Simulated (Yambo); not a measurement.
# CSO (R3m) in Yambo: notebook

One crystal, CSO, is run at these levels: PBEsol; tasks: optical spectrum.

Everything below comes from runs of Yambo 5.3.0. Logs are shortened: lines on timing, memory, paths and dates and some standing lists are left out, and cuts for length are marked.

## 1. Starting point

It takes space group R3m (No. 160, trigonal). Conventional cell: a = 6.588 Å, b = 6.588 Å, c = 6.071 Å, α = 90.00°, β = 90.00°, γ = 120.00°. S (site symmetry 3m) is surrounded by 1 C at 1.56 Å. O (site symmetry 3m) is surrounded by 1 C at 1.18 Å. C (site symmetry 3m) is surrounded by 1 O at 1.18 Å.

The cell comes from a database or a generator and needn't be the stable form of this composition.

## 2. Optical spectrum, PBEsol

Contents of optics0.in:

```
optics
chi
Chimod= "IP"
% BndsRnXd
 1 | 23 |
%
% LongDrXd
 1 | 1 | 1 |
%
% QpntsRXd
 1 | 1 |
%
% EnRngeXd
 0 | 30 | eV
%
% DmRngeXd
 0.3 | 0.3 | eV
%
ETStpsXd= 150
```

Contents of scf.in:

```
&CONTROL
  calculation = 'scf'
  prefix = 'pwscf'
  outdir = './tmp'
  pseudo_dir = './pseudo'
/
&SYSTEM
  ibrav = 0
  nat = 3
  ntyp = 3
  ecutwfc = 84
  nbnd = 14
  occupations = 'smearing'
  smearing = 'fd'
  degauss = 0.00367493
  force_symmorphic = .true.
/
&ELECTRONS
  conv_thr = 6d-10
  electron_maxstep = 120
  mixing_beta = 0.5
/
ATOMIC_SPECIES
S     32.0600 S.upf
O     15.9990 O.upf
C     12.0110 C.upf
CELL_PARAMETERS angstrom
   3.2939890256    1.9017854506    2.0235195782
  -3.2939890256    1.9017854506    2.0235195782
   0.0000000000   -3.8035709013    2.0235195782
ATOMIC_POSITIONS crystal
S      0.5410040000    0.5410040000    0.5410040000
O      0.9914930000    0.9914930000    0.9914930000
C      0.7977030000    0.7977030000    0.7977030000
K_POINTS automatic
8 8 8 0 0 0
```

Contents of nscf.in:

```
&CONTROL
  calculation = 'nscf'
  prefix = 'pwscf'
  outdir = './tmp'
  pseudo_dir = './pseudo'
/
&SYSTEM
  ibrav = 0
  nat = 3
  ntyp = 3
  ecutwfc = 84
  nbnd = 28
  occupations = 'fixed'
  force_symmorphic = .true.
/
&ELECTRONS
  conv_thr = 1d-08
  diago_full_acc = .true.
  diago_thr_init = 1d-06
/
ATOMIC_SPECIES
S     32.0600 S.upf
O     15.9990 O.upf
C     12.0110 C.upf
CELL_PARAMETERS angstrom
   3.2939890256    1.9017854506    2.0235195782
  -3.2939890256    1.9017854506    2.0235195782
   0.0000000000   -3.8035709013    2.0235195782
ATOMIC_POSITIONS crystal
S      0.5410040000    0.5410040000    0.5410040000
O      0.9914930000    0.9914930000    0.9914930000
C      0.7977030000    0.7977030000    0.7977030000
K_POINTS automatic
8 8 8 0 0 0
```

Potentials or basis: PseudoDojo 0.4.1 SR PBEsol standard.

Command:

```
> OMP_NUM_THREADS=1 pw.x -in scf.in > scf.out
> OMP_NUM_THREADS=1 pw.x -in nscf.in > nscf.out
> cd tmp/pwscf.save; p2y; mv SAVE ../..; cd ../..
> OMP_NUM_THREADS=1 yambo
> OMP_NUM_THREADS=1 yambo -F optics0.in -J optics0 -C optics0_out
```

Yambo's report:

```text
[... sections 02.01 to 02.04 as in the set-up run ...]

  [02.05] Energies & Occupations
  ==============================

  [X] === General ===
  [X] Electronic Temperature                        :  0.000000  0.000000 [eV K]
  [X] Bosonic    Temperature                        :  0.000000  0.000000 [eV K]
  [X] Finite Temperature mode                       : no
  [X] El. density                                   :  0.21037E+24 [cm-3]
  [X] Fermi Level                                   : -1.762784 [eV]

  [X] === Gaps and Widths ===
  [X] Conduction Band Min                           :  4.892765 [eV]
  [X] Valence Band Max                              :  0.000000 [eV]
  [X] Filled Bands                                  :   8
  [X] Empty Bands                                   :   9  28
  [X] Direct Gap                                    :  5.030119 [eV]
  [X] Direct Gap localized at k                     :  12
  [X] Indirect Gap                                  :  4.892765 [eV]
  [X] Indirect Gap between kpts                     :   5  12
  [X] Last valence band width                       :  0.483858 [eV]
  [X] 1st conduction band width                     :  0.789858 [eV]

 [03] Transferred momenta grid and indexing
 ==========================================

 IBZ Q-points                                      :   65
 BZ  Q-points                                      :   512

 K/Q-points units:
 rlu = crystal or reduced units; cc = cartesian coordinates; iku = interal k-units

 Q [ 1]         [rlu]:  0.000000  0.000000  0.000000
 Q [ 2]         [rlu]: -0.49445E-17 -0.49445E-17  0.12500
 Q [ 3]         [rlu]: -0.98889E-17 -0.98889E-17  0.25000
 Q [ 4]         [rlu]:  0.36753E-16  0.36753E-16  0.37500
 Q [ 5]         [rlu]:  0.19778E-16  0.19778E-16 -0.50000
 Q [ 6]         [rlu]: -0.21045E-16  0.12500      0.12500
 Q [ 7]         [rlu]:  0.34639E-16  0.12500      0.25000
 Q [ 8]         [rlu]: -0.75581E-16  0.12500      0.37500
 Q [ 9]         [rlu]:  0.47414E-16  0.12500     -0.50000
 Q [10]         [rlu]:  0.18639E-16  0.12500     -0.37500
 Q [11]         [rlu]:  0.51403E-16  0.12500     -0.25000
 Q [12]         [rlu]: -0.20088E-17  0.12500     -0.12500
 Q [13]         [rlu]: -0.36061E-16  0.25000      0.25000
 Q [14]         [rlu]:  0.10581E-16  0.25000      0.37500
 Q [15]         [rlu]:  0.10281E-15  0.25000     -0.50000
[... 33 lines left out ...]
 Q [49]         [rlu]:  0.250000  0.250000 -0.500000
 Q [50]         [rlu]:  0.250000  0.250000 -0.375000

 Remaining 15 points informations can be written running with -fatlog

 [04] Dipoles
 ============

  [04.01] Setup: observables and procedures
  =========================================

  [WF-Oscillators/G space/Transverse up loader] Normalization (few states)  min/max  :  0.19161E-16   1.0000

  [WR./optics0//ndb.dipoles]------------------------------------------------------
   Brillouin Zone Q/K grids (IBZ/BZ)                :    65   512    65   512
   RL vectors                                       :   8455 [WF]
   Fragmentation                                    : yes
   Electronic Temperature                           :  0.000000 [K]
   Bosonic    Temperature                           :  0.000000 [K]
   DIP band range                                   :   1  23
   DIP band range limits                            :   8   9
   DIP e/h energy range                             : -1.000000 -1.000000 [eV]
   RL vectors in the sum                            :   8455
   [r,Vnl] included                                 : yes
   Bands ordered                                    : yes
   Direct v evaluation                              : no
   Approach used                                    : G-space v
   Dipoles computed                                 : R V P [G-space]
   Wavefunctions                                    : Perdew, Burke & Ernzerhof SOL(X)+Perdew, Burke & Ernzerhof SOL(C)

  [WARNING] [r,Vnl^pseudo] included in position and velocity dipoles.

  [WARNING] In case H contains other non local terms, these are neglected

 [05] Optics
 ===========

 [X-CG] R(p) Tot o/o(of R):    6875   61440     100
```

Wall time 2.2 min (1 thread of Intel Xeon Platinum 8488C (Sapphire Rapids), shared host); peak memory 0.29 GiB.

What came out:

```yaml
Band_gap_on_the_k_mesh_mean-field_level: 4.89 eV, indirect (least direct gap 5.03 eV)
Absorption_peak: 5.23 eV
Electronic_dielectric_constant_along_the_field: 2.95
```

Dielectric function (along the field direction of the input):
```tsv
energy (eV)	real part	imaginary part
0.40	2.96	0.09
1.41	3.04	0.10
2.42	3.27	0.14
3.42	3.77	0.28
4.43	5.24	1.08
5.44	1.36	6.31
6.44	-0.03	1.18
7.45	1.38	0.79
8.46	2.22	1.03
9.46	1.81	1.91
10.67	1.63	1.85
11.68	0.07	2.70
12.68	0.16	1.79
13.69	-0.04	1.02
14.70	0.09	0.92
15.70	0.22	0.55
16.71	0.39	0.52
17.72	0.45	0.46
18.72	0.49	0.41
19.93	0.53	0.34
```

Energy-loss function:
```csv
energy (eV),loss
0.0,0.010
1.2,0.010
2.6,0.014
3.8,0.024
5.2,0.115
6.4,0.846
7.9,0.238
9.1,0.228
10.5,0.326
11.7,0.370
13.1,0.626
14.3,1.024
15.7,1.582
16.9,1.277
18.3,1.068
19.5,0.945
20.9,0.808
22.1,1.143
23.6,0.689
24.8,0.274
26.2,0.107
27.4,0.057
28.8,0.049
30.0,0.043
```

Caveat: independent-particle spectra lack excitons. A k mesh can miss the band edges.

## 3. Optical spectrum, PBEsol

Contents of optics1.in:

```
optics
chi
Chimod= "HARTREE"
% BndsRnXd
 1 | 23 |
%
NGsBlkXd= 4 Ry
% LongDrXd
 1 | 1 | 1 |
%
% QpntsRXd
 1 | 1 |
%
% EnRngeXd
 0 | 10 | eV
%
% DmRngeXd
 0.3 | 0.3 | eV
%
ETStpsXd= 150
```

scf.in is that of step 2.

nscf.in is that of step 2.

Potentials or basis: PseudoDojo 0.4.1 SR PBEsol standard.

Command:

```
> OMP_NUM_THREADS=1 pw.x -in scf.in > scf.out
> OMP_NUM_THREADS=1 pw.x -in nscf.in > nscf.out
> cd tmp/pwscf.save; p2y; mv SAVE ../..; cd ../..
> OMP_NUM_THREADS=1 yambo
> OMP_NUM_THREADS=1 yambo -F optics1.in -J optics1 -C optics1_out
```

Yambo's report:

```text
[... sections 02.01 to 02.04 as in the set-up run ...]

  [02.05] Energies & Occupations
  ==============================

  [X] === General ===
  [X] Electronic Temperature                        :  0.000000  0.000000 [eV K]
  [X] Bosonic    Temperature                        :  0.000000  0.000000 [eV K]
  [X] Finite Temperature mode                       : no
  [X] El. density                                   :  0.21037E+24 [cm-3]
  [X] Fermi Level                                   : -1.762784 [eV]

  [X] === Gaps and Widths ===
  [X] Conduction Band Min                           :  4.892765 [eV]
  [X] Valence Band Max                              :  0.000000 [eV]
  [X] Filled Bands                                  :   8
  [X] Empty Bands                                   :   9  28
  [X] Direct Gap                                    :  5.030119 [eV]
  [X] Direct Gap localized at k                     :  12
  [X] Indirect Gap                                  :  4.892765 [eV]
  [X] Indirect Gap between kpts                     :   5  12
  [X] Last valence band width                       :  0.483858 [eV]
  [X] 1st conduction band width                     :  0.789858 [eV]

 [03] Transferred momenta grid and indexing
 ==========================================

 IBZ Q-points                                      :   65
 BZ  Q-points                                      :   512

 K/Q-points units:
 rlu = crystal or reduced units; cc = cartesian coordinates; iku = interal k-units

 Q [ 1]         [rlu]:  0.000000  0.000000  0.000000
 Q [ 2]         [rlu]: -0.49445E-17 -0.49445E-17  0.12500
 Q [ 3]         [rlu]: -0.98889E-17 -0.98889E-17  0.25000
 Q [ 4]         [rlu]:  0.36753E-16  0.36753E-16  0.37500
 Q [ 5]         [rlu]:  0.19778E-16  0.19778E-16 -0.50000
 Q [ 6]         [rlu]: -0.21045E-16  0.12500      0.12500
 Q [ 7]         [rlu]:  0.34639E-16  0.12500      0.25000
 Q [ 8]         [rlu]: -0.75581E-16  0.12500      0.37500
 Q [ 9]         [rlu]:  0.47414E-16  0.12500     -0.50000
 Q [10]         [rlu]:  0.18639E-16  0.12500     -0.37500
 Q [11]         [rlu]:  0.51403E-16  0.12500     -0.25000
 Q [12]         [rlu]: -0.20088E-17  0.12500     -0.12500
 Q [13]         [rlu]: -0.36061E-16  0.25000      0.25000
 Q [14]         [rlu]:  0.10581E-16  0.25000      0.37500
 Q [15]         [rlu]:  0.10281E-15  0.25000     -0.50000
[... 33 lines left out ...]
 Q [49]         [rlu]:  0.250000  0.250000 -0.500000
 Q [50]         [rlu]:  0.250000  0.250000 -0.375000

 Remaining 15 points informations can be written running with -fatlog

 [04] Dipoles
 ============

  [04.01] Setup: observables and procedures
  =========================================

  [WF-Oscillators/G space/Transverse up loader] Normalization (few states)  min/max  :  0.19161E-16   1.0000

  [WR./optics1//ndb.dipoles]------------------------------------------------------
   Brillouin Zone Q/K grids (IBZ/BZ)                :    65   512    65   512
   RL vectors                                       :   8455 [WF]
   Fragmentation                                    : yes
   Electronic Temperature                           :  0.000000 [K]
   Bosonic    Temperature                           :  0.000000 [K]
   DIP band range                                   :   1  23
   DIP band range limits                            :   8   9
   DIP e/h energy range                             : -1.000000 -1.000000 [eV]
   RL vectors in the sum                            :   8455
   [r,Vnl] included                                 : yes
   Bands ordered                                    : yes
   Direct v evaluation                              : no
   Approach used                                    : G-space v
   Dipoles computed                                 : R V P [G-space]
   Wavefunctions                                    : Perdew, Burke & Ernzerhof SOL(X)+Perdew, Burke & Ernzerhof SOL(C)

  [WARNING] [r,Vnl^pseudo] included in position and velocity dipoles.

  [WARNING] In case H contains other non local terms, these are neglected

 [05] Optics
 ===========

 [X-CG] R(p) Tot o/o(of R):    6875   61440     100
```

Run time: 2.7 min. Hardware: 1 thread of Intel Xeon Platinum 8488C (Sapphire Rapids), shared host; peak memory 0.67 GiB.

What came out:

```
Band gap on the k mesh, mean-field level                              : 4.89 eV, indirect (least direct gap 5.03 eV)
Absorption peak                                                       : 8.12 eV
Electronic dielectric constant along the field                        : 2.01
Electronic dielectric constant along the field, independent particles : 2.95
```

Dielectric function (along the field direction of the input):
```csv
energy (eV),real part,imaginary part
0.27,2.01,0.02
0.47,2.01,0.02
0.74,2.02,0.03
1.01,2.02,0.03
1.21,2.03,0.03
1.48,2.03,0.03
1.74,2.05,0.03
2.01,2.06,0.03
2.21,2.07,0.03
2.48,2.09,0.03
2.75,2.11,0.04
2.95,2.12,0.04
3.22,2.15,0.04
3.49,2.18,0.05
3.76,2.22,0.06
3.96,2.26,0.07
4.23,2.32,0.09
4.50,2.39,0.12
4.70,2.46,0.17
4.97,2.54,0.31
5.23,2.48,0.49
5.50,2.35,0.53
5.70,2.31,0.49
5.97,2.33,0.42
6.24,2.44,0.39
6.44,2.55,0.41
6.71,2.72,0.53
6.98,2.85,0.73
7.25,2.92,1.02
7.45,2.93,1.25
7.72,2.88,1.67
7.99,2.48,2.29
8.19,1.69,2.44
8.46,1.07,1.71
8.72,1.21,1.24
8.99,1.35,1.13
9.19,1.35,1.09
9.46,1.37,0.95
9.73,1.47,0.87
10.00,1.57,0.84
```

Caveat: these spectra lack excitons. Expect the measured gap to be larger: semilocal functionals such as PBEsol lack the derivative discontinuity.

(Continued in part 2 of 2.)
